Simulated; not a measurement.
## Compressing CaSi$_{2}$: a fit and a missing row

CaSi$_{2}$, R-3m, a = 3.845 Å, c = 15.840 Å. The structure is a Materials Project entry; whether it is the stable form wasn't checked. The program: PBE, PAW, 420 eV, Γ-centred 12×12×12 mesh on 3 atoms, Gaussian smearing 0.10 eV; no spin polarisation. Shape and atoms are relaxed at each volume; pressure is positive in compression.

| V (Å³/atom) | P (GPa) |
| --- | --- |
| 19.829 | ? |
| 20.505 | 7.00 |
| 21.181 | 4.29 |
| 21.857 | 1.97 |
| 22.533 | -0.03 |
| 23.209 | -1.75 |
| 23.885 | -3.23 |
| 24.787 | -4.87 |

Question: Take V0 = 22.533 Å³/atom, count pressures from its P0 = -0.03 GPa, fit the third-order Birch–Murnaghan form to the other rows, and predict the missing pressure.

Answer: With the Eulerian strain f = ½[(V0/V)^(2/3) − 1] and y = (P − P0)/[3f(1 + 2f)^(5/2)], the form is the line y = B0 + 1.5 B0 (B0′ − 4) f. Rows (f, y): 0.03245, 61.7; 0.02106, 61.7; 0.01026, 61.8; -0.00976, 61.7; -0.01905, 61.7; -0.03079, 61.4. Means f = 0.0006950, y = 61.667; Σ(Δf)² = 0.003005, ΣΔfΔy = 0.01040; the slope is their ratio. y = 61.66 + 3.461 f GPa, so B0 = 61.7 GPa and B0′ = 4 + 2 × (3.461)/(3 × 61.66) = 4.04. At V = 19.829, f = 0.04448, y = 61.81 and P = 10.18 GPa. The run gave 10.16 GPa, so the fit is 0.02 GPa too high, a small miss on the scale of the series.

Wall time of the runs with 3 atoms in the input, where recorded: PBE fixed-volume relaxation (7 runs), 36 to 45 s each; PBE cell relaxation, 45 s. They ran on one thread of Arm Neoverse V1. Each time covers all that its run computed. The hosts were shared, so the times are rough. The program was a development build.
